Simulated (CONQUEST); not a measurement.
# GaP (P6_3mc) in CONQUEST: notebook

Runs on GaP. Level: PBE. Tasks: equation of state.

Program: CONQUEST 1.3. These are calculated values, not measurements. Logs are shortened: lines on timing, memory, paths and dates and some standing lists are left out, and cuts for length are marked.

## Step 1: The structure

It takes space group P6_3mc (No. 186, hexagonal). Conventional cell: a = 3.842 Å, b = 3.842 Å, c = 6.333 Å, α = 90.00°, β = 90.00°, γ = 120.00°. Ga (site symmetry 3m) is surrounded by 4 P at 2.36 to 2.37 Å. P (site symmetry 3m) has 4 Ga at 2.36 to 2.37 Å as nearest neighbours.

Measurements of this composition are mostly on another form, of space group No. 216.

## Step 2: Equation of state, PBE, 19.02 Å³/atom (volume scaled by 0.94)

Conquest_input

```
IO.Title GaP
IO.Coordinates coords.dat
IO.FractionalAtomicCoords T
IO.Iprint 2
IO.Iprint_init 1
General.NumberOfSpecies 2
General.PseudopotentialType hamann
AtomMove.TypeOfRun static
AtomMove.FullStress T
Grid.PointsAlongX 36
Grid.PointsAlongY 60
Grid.PointsAlongZ 64
DM.SolutionMethod diagon
Diag.MPMesh T
Diag.GammaCentred T
Diag.MPMeshX 7
Diag.MPMeshY 4
Diag.MPMeshZ 4
Diag.kT 0.00183747
minE.SCTolerance 1e-6
SC.MaxIters 100
IO.AtomChargeOutput T
%block ChemicalSpeciesLabel
1 69.720 Ga
2 30.970 P
%endblock
```

coords.dat

```
    7.1115958431     0.0000000000     0.0000000000
    0.0000000000    11.7232050094     0.0000000000
    0.0000000000     0.0000000000    12.3176453228
8
  0.0000000000   0.0000544900   0.6666666670 1 T T T
  0.5000000000   0.0000544900   0.1666666670 1 T T T
  0.0000000000   0.5000544900   0.3333333330 1 T T T
  0.5000000000   0.5000544900   0.8333333330 1 T T T
  0.0000000000   0.3739455100   0.6666666670 2 T T T
  0.5000000000   0.3739455100   0.1666666670 2 T T T
  0.0000000000   0.8739455100   0.3333333330 2 T T T
  0.5000000000   0.8739455100   0.8333333330 2 T T T
```

Potentials or basis: PseudoDojo NC PBE, DZ, grid of 36 × 60 × 64 points.

Started as:

```console
Conquest
```

The program printed:

```text
Simulation cell dimensions:     7.1116 a0 x    11.7232 a0 x    12.3176 a0

      Atomic coordinates (a0)
         Atom         X         Y         Z  Species
            1    0.0000    0.0006    8.2118        1
            2    3.5558    0.0006    2.0529        1
            3    0.0000    5.8622    4.1059        1
            4    3.5558    5.8622   10.2647        1
            5    0.0000    4.3838    8.2118        2
            6    3.5558    4.3838    2.0529        2
            7    0.0000   10.2454    4.1059        2
            8    3.5558   10.2454   10.2647        2

         Monkhorst-Pack mesh:   7 x   4 x   4 gamma-centred
        This calculation includes non-local pseudopotentials,
         with a maximum core radius of      8.05697590

    Job title: GaP
    Job to be run: static calculation

[... 5 lines left out ...]
      Using Fermi-Dirac smearing

    Integration grid size:     36 x   60 x   64

    Integration grid spacing:  0.198 a0 x 0.195 a0 x 0.192 a0

    Number of species:  2
    --------------------------------------------------------
    |   #  mass (au)  Charge (e)  SF Rad (a0)  NSF  Label  |
    --------------------------------------------------------
    |   1     69.720      13.000        8.297   13  Ga     |
    |   2     30.970       5.000        7.112    8  P      |
    --------------------------------------------------------
          SCF tolerance:                 0.00000100
          SCF iterations:               100

    The functional used will be GGA PBE96

           radial cut-off to be used is taken to be max PAO cut-off radius for this species:    8.056976

           greatest ang. mom. for making density from PAOs:  2

           radial cut-off to be used is taken to be max PAO cut-off radius for this species:    6.725484

           greatest ang. mom. for making density from PAOs:  1
    Minimum blocs/proc is     2160. Maximum blocs/proc is     2160
    set_atom_dens: In set_atomic_density, electrons :      72.000000000000
 matrix_size & matrix_size_padH =           84          84

    Screened ion int: energy:    -264.339775410228 Ha

    new_SC_potl: Starting.  Tolerance:  0.10000E-05

    PulayMixSC: Starting Pulay mixing, A_up =  0.500 A_dn =  0.500
    PulayMixSC: Spin non-polarised calculation.
          Harris-Foulkes Energy            :      -333.580660769214489 Ha
          (TS=0 as O(N) or entropic contribution is negligible)
          DFT Total Energy                 :      -333.504814221527909 Ha
          Total number of electrons        :        71.999999999999815
    PulayMixSC: Pulay iteration     1 residual:              0.17002E-02
          Harris-Foulkes Energy            :      -333.542656797368636 Ha
          (TS=0 as O(N) or entropic contribution is negligible)
          DFT Total Energy                 :      -333.542458119232265 Ha
          Total number of electrons        :        72.000020105995262
    PulayMixSC: Pulay iteration     2 residual:              0.56170E-03
          Harris-Foulkes Energy            :      -333.542523399677634 Ha
          (TS=0 as O(N) or entropic contribution is negligible)
          DFT Total Energy                 :      -333.542527421729687 Ha
          Total number of electrons        :        72.000029487989337
    PulayMixSC: Pulay iteration     3 residual:              0.25721E-03
          Harris-Foulkes Energy            :      -333.542544279381161 Ha
          (TS=0 as O(N) or entropic contribution is negligible)
          DFT Total Energy                 :      -333.542543821572679 Ha
          Total number of electrons        :        72.000037595594890
    PulayMixSC: Pulay iteration     4 residual:              0.10927E-04
          Harris-Foulkes Energy            :      -333.542544089166938 Ha
          (TS=0 as O(N) or entropic contribution is negligible)
          DFT Total Energy                 :      -333.542544064930155 Ha
          Total number of electrons        :        72.000037657767265
    PulayMixSC: Pulay iteration     5 residual:              0.13567E-05
          Harris-Foulkes Energy            :      -333.542544073577005 Ha
          (TS=0 as O(N) or entropic contribution is negligible)
          DFT Total Energy                 :      -333.542544074757473 Ha
          Total number of electrons        :        72.000037633731068
    PulayMixSC: Pulay iteration     6 residual:              0.44268E-06
    PulayMixSC: Reached SCF tolerance of  0.44268E-06 after      6 iterations
      | Number of electrons      =        72.000038
      |* band energy as 2Tr[K.H] =       -41.554479744516279 Ha
      |  screened ion-ion energy =      -264.339775410227560 Ha
      |  Ha correction           =         1.356834781719596 Ha
      |  XC correction           =       -29.005126115168302 Ha
      |* Harris-Foulkes energy   =      -333.542544073577005 Ha
      |* DFT total energy        =      -333.542544074757473 Ha
      |  estimated accuracy      =         0.000000001180467 Ha

    force: Forces on atoms (Ha/a0)
    force:  Atom   X              Y              Z
    force:     1  -0.0000000000   0.0011491518  -0.0000514726
    force:     2   0.0000000000   0.0011491518  -0.0000514726
    force:     3   0.0000000000   0.0011491518   0.0000514734
    force:     4   0.0000000000   0.0011491518   0.0000514734
    force:     5  -0.0000000000  -0.0011628631  -0.0000775516
    force:     6  -0.0000000000  -0.0011628631  -0.0000775516
    force:     7   0.0000000000  -0.0011628631   0.0000775516
    force:     8  -0.0000000000  -0.0011628631   0.0000775516

    force: Maximum force :        0.00116286(Ha/a0) on atom         5 in y direction
    force: Force Residual:        0.00115790 Ha/a0
    force: Total stress:        -11.42632795     0.00000000     0.00000000 GPa
                             0.00000000   -11.57531863    -0.00000000
                             0.00000000    -0.00000000   -11.56358610
    force: Average pressure:     11.52174422 GPa

    force: Finished force
    get_E_and_F: Change in energy during last step of electronic optimisation:  0.15590E-07

    BIBLIOGRAPHY: Please consider citing the following references in the conquest.bib file

    CONQUEST:         Bowler2002pt, Miyazaki2004, Nakata2020
    Basis:            Bowler2019
    DM:               Bowler:2006xr
    Pseudopotentials: Hamann2013, Bowler2019
    XC functional:    Perdew1996
```

Wall time 66 s (1 thread of Intel Xeon Platinum 8375C at 2.90GHz (Ice Lake), shared host); peak memory 0.91 GiB.

What came out:

* Free energy: -9076.1550 eV
* Pressure: 11.5 GPa
* Largest force: 0.060 eV/Å
* Band gap on the k mesh: 1.96 eV
* Mulliken charges: Ga +0.72; P -0.72 e

Caveat: the atomic basis is small; Mulliken charges move with the basis; an odd mesh through Γ misses points on the zone boundary, where band edges often lie; the basis of atomic orbitals isn't converged, which shifts pressures, moduli and gaps.

## Step 3: Equation of state, PBE, 19.43 Å³/atom (volume scaled by 0.96)

Conquest_input is that of step 2.

coords.dat, as its differences from that of step 2:

```diff
@@ -1,4 +1,4 @@
-    7.1115958431     0.0000000000     0.0000000000
-    0.0000000000    11.7232050094     0.0000000000
-    0.0000000000     0.0000000000    12.3176453228
+    7.1616791540     0.0000000000     0.0000000000
+    0.0000000000    11.8057655114     0.0000000000
+    0.0000000000     0.0000000000    12.4043921619
 8
```

Potentials or basis: PseudoDojo NC PBE, DZ, grid of 36 × 60 × 64 points.

Started as:

```console
Conquest
```

It took 62 s on 1 thread of Intel Xeon Platinum 8375C at 2.90GHz (Ice Lake), shared host; peak memory 0.89 GiB.

Results (log left out):

```
Free energy            : -9076.3637 eV
Pressure               : 9.2 GPa
Largest force          : 0.052 eV/Å
Band gap on the k mesh : 1.87 eV
Mulliken charges       : Ga +0.72; P -0.72 e
```

Caveat: the atomic basis is small; Mulliken charges move with the basis; an odd mesh through Γ misses points on the zone boundary, where band edges often lie; the basis of atomic orbitals isn't converged, which shifts pressures, moduli and gaps.

## Step 4: Equation of state, PBE, 19.83 Å³/atom (volume scaled by 0.98)

Conquest_input is that of step 3.

coords.dat, as its differences from that of step 3:

```diff
@@ -1,4 +1,4 @@
-    7.1616791540     0.0000000000     0.0000000000
-    0.0000000000    11.8057655114     0.0000000000
-    0.0000000000     0.0000000000    12.4043921619
+    7.2110716057     0.0000000000     0.0000000000
+    0.0000000000    11.8871871568     0.0000000000
+    0.0000000000     0.0000000000    12.4899423976
 8
```

Started as:

```console
Conquest
```

It took 69 s on 1 thread of Intel Xeon Platinum 8375C at 2.90GHz (Ice Lake), shared host; peak memory 0.89 GiB.

It converged, with:

```yaml
Free_energy: -9076.5274 eV
Pressure: 7.0 GPa
Largest_force: 0.044 eV/Å
Band_gap_on_the_k_mesh: 1.79 eV
Mulliken_charges: Ga +0.72; P -0.72 e
```

Caveat: the atomic basis is small; Mulliken charges move with the basis; an odd mesh through Γ misses points on the zone boundary, where band edges often lie; the basis of atomic orbitals isn't converged, which shifts pressures, moduli and gaps.

## Step 5: Equation of state, PBE, 20.24 Å³/atom

Conquest_input is that of step 4.

coords.dat, as its differences from that of step 4:

```diff
@@ -1,4 +1,4 @@
-    7.2110716057     0.0000000000     0.0000000000
-    0.0000000000    11.8871871568     0.0000000000
-    0.0000000000     0.0000000000    12.4899423976
+    7.2597965405     0.0000000000     0.0000000000
+    0.0000000000    11.9675084254     0.0000000000
+    0.0000000000     0.0000000000    12.5743364603
 8
```

Started as:

```console
Conquest
```

Run time: 60 s. Hardware: 1 thread of Intel Xeon Platinum 8375C at 2.90GHz (Ice Lake), shared host; peak memory 0.85 GiB.

Results (log left out):

| Item | Value |
| --- | --- |
| Free energy | -9076.6487 eV |
| Pressure | 5.0 GPa |
| Largest force | 0.036 eV/Å |
| Band gap on the k mesh | 1.72 eV |
| Mulliken charges | Ga +0.72; P -0.72 e |

Caveat: the atomic basis is small; Mulliken charges move with the basis; an odd mesh through Γ misses points on the zone boundary, where band edges often lie; the basis of atomic orbitals isn't converged, which shifts pressures, moduli and gaps.

## Step 6: Equation of state, PBE, 20.64 Å³/atom (volume scaled by 1.02)

Conquest_input is that of step 5.

coords.dat, as its differences from that of step 5:

```diff
@@ -1,4 +1,4 @@
-    7.2597965405     0.0000000000     0.0000000000
-    0.0000000000    11.9675084254     0.0000000000
-    0.0000000000     0.0000000000    12.5743364603
+    7.3078760644     0.0000000000     0.0000000000
+    0.0000000000    12.0467657578     0.0000000000
+    0.0000000000     0.0000000000    12.6576126386
 8
```

Potentials or basis: PseudoDojo NC PBE, DZ, grid of 36 × 60 × 64 points.

Started as:

```console
Conquest
```

It took 57 s on 1 thread of Intel Xeon Platinum 8375C at 2.90GHz (Ice Lake), shared host; peak memory 0.85 GiB.

The run converged. Its results:

```yaml
Free_energy: -9076.7299 eV
Pressure: 3.1 GPa
Largest_force: 0.021 eV/Å
Band_gap_on_the_k_mesh: 1.64 eV
Mulliken_charges: Ga +0.71; P -0.71 e
```

Caveat: the atomic basis is small; Mulliken charges move with the basis; an odd mesh through Γ misses points on the zone boundary, where band edges often lie; the basis of atomic orbitals isn't converged, which shifts pressures, moduli and gaps.

## Step 7: Equation of state, PBE, 21.05 Å³/atom (volume scaled by 1.04)

Conquest_input is that of step 6.

coords.dat, as its differences from that of step 6:

```diff
@@ -1,4 +1,4 @@
-    7.3078760644     0.0000000000     0.0000000000
-    0.0000000000    12.0467657578     0.0000000000
-    0.0000000000     0.0000000000    12.6576126386
+    7.3553311348     0.0000000000     0.0000000000
+    0.0000000000    12.1249937015     0.0000000000
+    0.0000000000     0.0000000000    12.7398072315
 8
```

Started as:

```console
Conquest
```

Wall time 60 s (1 thread of Intel Xeon Platinum 8375C at 2.90GHz (Ice Lake), shared host); peak memory 0.83 GiB.

The run converged. Its results:

```
Free energy            : -9076.7745 eV
Pressure               : 1.4 GPa
Largest force          : 0.011 eV/Å
Band gap on the k mesh : 1.51 eV
Mulliken charges       : Ga +0.71; P -0.71 e
```

Caveat: the atomic basis is small; Mulliken charges move with the basis; an odd mesh through Γ misses points on the zone boundary, where band edges often lie; the basis of atomic orbitals isn't converged, which shifts pressures, moduli and gaps.

## Step 8: Equation of state, PBE, 21.45 Å³/atom (volume scaled by 1.06)

Conquest_input is that of step 7.

coords.dat, as its differences from that of step 7:

```diff
@@ -1,4 +1,4 @@
-    7.3553311348     0.0000000000     0.0000000000
-    0.0000000000    12.1249937015     0.0000000000
-    0.0000000000     0.0000000000    12.7398072315
+    7.4021816408     0.0000000000     0.0000000000
+    0.0000000000    12.2022250429     0.0000000000
+    0.0000000000     0.0000000000    12.8209546884
 8
```

Started as:

```console
Conquest
```

Wall time 58 s (1 thread of Intel Xeon Platinum 8375C at 2.90GHz (Ice Lake), shared host); peak memory 0.83 GiB.

Results (log left out):

```yaml
Free_energy: -9076.7898 eV
Pressure: 0.1 GPa
Largest_force: 0.005 eV/Å
Band_gap_on_the_k_mesh: 1.34 eV
Mulliken_charges: Ga +0.70; P -0.70 e
```

Caveat: the atomic basis is small; Mulliken charges move with the basis; an odd mesh through Γ misses points on the zone boundary, where band edges often lie; the basis of atomic orbitals isn't converged, which shifts pressures, moduli and gaps.

## Step 9: Equation of state, PBE

Potentials or basis: PseudoDojo NC PBE, DZ, grid of 36 × 60 × 64 points.

This step only gathers the single runs of the series.

What came out:

| Property | Result |
| --- | --- |
| Equilibrium volume | 21.43 Å³/atom (rough: see the caveat) |
| Bulk modulus at fixed shape and positions | 78 GPa (rough) |

Energy against volume, from the lowest point:
| volume (Å³/atom) | energy (meV/atom) |
| --- | --- |
| 19.022 | 79.35 |
| 19.427 | 53.26 |
| 19.831 | 32.81 |
| 20.236 | 17.64 |
| 20.641 | 7.49 |
| 21.046 | 1.92 |
| 21.450 | 0.00 |

Caveat: the atomic basis is small; the minimum lies near or beyond the end of the volumes run; the cell was scaled at fixed shape and fractional positions, which overstates the stiffness of a crystal with free parameters, most of all of layers and chains; the basis of atomic orbitals isn't converged, which shifts pressures, moduli and gaps.
